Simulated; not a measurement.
# Iridium, fcc under PBE: ground state and equation of state

What does PBE give for iridium in the fcc structure? We relax it, solve it on a dense k-mesh, switch on spin-orbit coupling, then scale the cell to 7 volumes from 88 to 112 % of the relaxed one and try a fit of the equation of state. The start is ferromagnetic. The k-meshes are 14×14×14 for the relaxation; 23×23×23 for the dense run; 14×14×14 for spin-orbit coupling; 23×23×23 for the volumes. The starting cell is the deposited one, from the Crystallography Open Database.

Method: DFT PBE, plane waves (420 eV) with PAW, scalar-relativistic.

### Step 1. The starting structure

Symmetry: Fm-3m, No. 225, cubic system. Conventional cell: a = 3.839 Å, b = 3.839 Å, c = 3.839 Å, α = 90.00°, β = 90.00°, γ = 90.00°. Ir (site symmetry m-3m) has 12 Ir at 2.71 Å as nearest neighbours.

Coordinates:

```cif
data_structure
_symmetry_space_group_name_H-M 'Fm-3m'
_symmetry_Int_Tables_number 225
_cell_length_a 3.8394
_cell_length_b 3.8394
_cell_length_c 3.8394
_cell_angle_alpha 90.000
_cell_angle_beta 90.000
_cell_angle_gamma 90.000
_cell_volume 56.60
loop_
_atom_site_label
_atom_site_type_symbol
_atom_site_symmetry_multiplicity
_atom_site_Wyckoff_symbol
_atom_site_fract_x
_atom_site_fract_y
_atom_site_fract_z
_atom_site_occupancy
Ir1 Ir 4 a 0.00000 0.00000 0.00000 1
```

The atoms start with moments of +1 μB.

### Step 2. Geometry optimisation

File input.yaml:

```yaml
crystal:
  lattice:
    - [0.0, 1.9197, 1.9197]
    - [1.9197, 0.0, 1.9197]
    - [1.9197, 1.9197, 0.0]
  atoms:
    - { symbol: Ir, position: [0.0, 0.0, 0.0], spin: 1.0 }
hamiltonian:
  xc: pbe
  pseudopotentials:
    kind: paw
    paw:
      Ir: "pseudopotentials/Ir.paw"
basis:
  ecutwfc: 420
  fft_grid_basis: typed
kpoints:
  mp_grid: { grid: [14, 14, 14], shift: [0, 0, 0] }
magnetization:
  spin_polarized: true
scf:
  occupations: { method: fermi_dirac, width: 0.05 }
relax:
  max_steps: 60
  f_tol: 0.01
  cell: {}
```

Further steps of the session: Single point on a dense mesh; Spin-orbit coupling switched on; Equation of state: 88 %; Equation of state: 92 %; Equation of state: 96 %; Equation of state: 100 %; Equation of state: 104 %; Equation of state: 108 %; Equation of state: 112 %.

**Question.** What will these runs give? Wanted: space group; conventional cell; volume; shortest distance; gap on the mesh; magnetic state; V₀, B₀, B₀′.

**Answer**, as computed:

| quantity | value |
| --- | --- |
| space group (spins left aside) | Fm-3m (No. 225) |
| conventional cell | a = 3.871 Å |
| volume | 14.507 Å³/atom |
| shortest distance | 2.738 Å |
| against the deposited volume | +2.5 % (14.149 Å³/atom) |
| gap on the mesh | none (levels filled in part) |
| magnetic state | non-magnetic |
| V₀, B₀, B₀′ | 14.494 Å³/atom, 348 GPa, 5.1 |

What this shows: PBE puts the volume 2.5 % above the deposited one. Zero-point motion and any thermal expansion in the deposited cell, which the calculation lacks, would widen the miss. The moments die out: the run ends non-magnetic. No gap shows: it is a metal or semimetal at this level. Totals with and without spin-orbit coupling (-31.9 eV/atom apart) can't be read as binding, since the two-component data shift the zero of energy. B₀ comes out at 348 GPa, among the stiffest elements.

**Sources of the measured values.**

Iridium (fcc metal, Fm-3m): electronic spectra and dielectric response

Iridium is a face-centred cubic metal held together largely by a broad, partly filled 5d band that crosses the Fermi level, so its low-energy optical response joins free-carrier and interband parts. Reflectivity of a sputtered polycrystalline film on oxidised silicon at room temperature, analysed by Kramers–Kronig transformation and Drude–Lorentz fitting, gives a bound-charge dielectric constant at zero frequency of 48 ± 10 [3]. This excludes the Drude term and corresponds to the interband part of a calculated response. Because the crystal is cubic, the film gives the same optical information as a single crystal [3]. The interband absorption peaks include those at 1.0, 1.9, 3.1 and 4.2 eV; they are assigned to transitions from occupied to empty 5d bands with the help of a calculated density of states [3].

Valence-band photoemission on iridium powder places the d-band centre at −3.99 eV relative to the Fermi level [4]. The spectrum samples occupied states only, so a centre taken over the whole d band would lie higher.

The empty 5d states appear at the L₃ edge. The fitted white-line maximum of a powder at room temperature is at 11218.1 ± 0.1 eV [1], while the first derivative for a metal foil gives a threshold of 11215.8 eV [2]. The two mark different points of the edge and need not coincide.

For the metallic component of the 4f₇/₂ and 4f₅/₂ core levels, photoemission gives about 61.0 and 64.0 eV in an anodised Ir(Ni) film on glassy carbon [5], and 60.8 and 63.8 eV in a partly oxidised film grown by atomic layer deposition on NiO/Ni/ZrO₂/n-Si [6]. The spin-orbit splitting is 3.0 eV in both.

Sources

[1] "Spin-Orbit Coupling in Iridium-Based 5d Compounds Probed by X-ray Absorption Spectroscopy" (2012, arXiv:1205.6540)
[2] "Iridium Single Atoms to Nanoparticles: Nurturing the Local Synergy with Cobalt‐Oxide Supported Palladium Nanoparticles for Oxygen Reduction Reaction" (2024, doi:10.1002/advs.202404076)
[3] "Dielectric constants of Ir, Ru, Pt, and IrO2: Contributions from bound charges" (2006, arXiv:cond-mat/0607027)
[4] "Sub-10-nm-sized Au@AuxIr1−x metal-core/alloy-shell nanoparticles as highly durable catalysts for acidic water splitting" (2024, doi:10.1093/nsr/nwae056)
[5] "Oxygen Evolution Reaction at IrO2/Ir(Ni) Film Electrodes Prepared by Galvanic Replacement and Anodization: Effect of Precursor Ni Film Thickness" (2019, doi:10.3390/molecules24112095)
[6] "Atomically dispersed iridium catalysts on silicon photoanode for efficient photoelectrochemical water splitting" (2023, doi:10.1038/s41467-023-36335-0)

Run times: 10 timed runs behind this needed 7.8 to 31 s of wall time each (median 9.1 s), on 2 threads (processor not recorded). For example: PBE equation of state (7 runs), 7.8 to 11 s each; PBE relaxation, 31 s. The times give a sense of scale, and aren't a controlled comparison. The program was a development build.
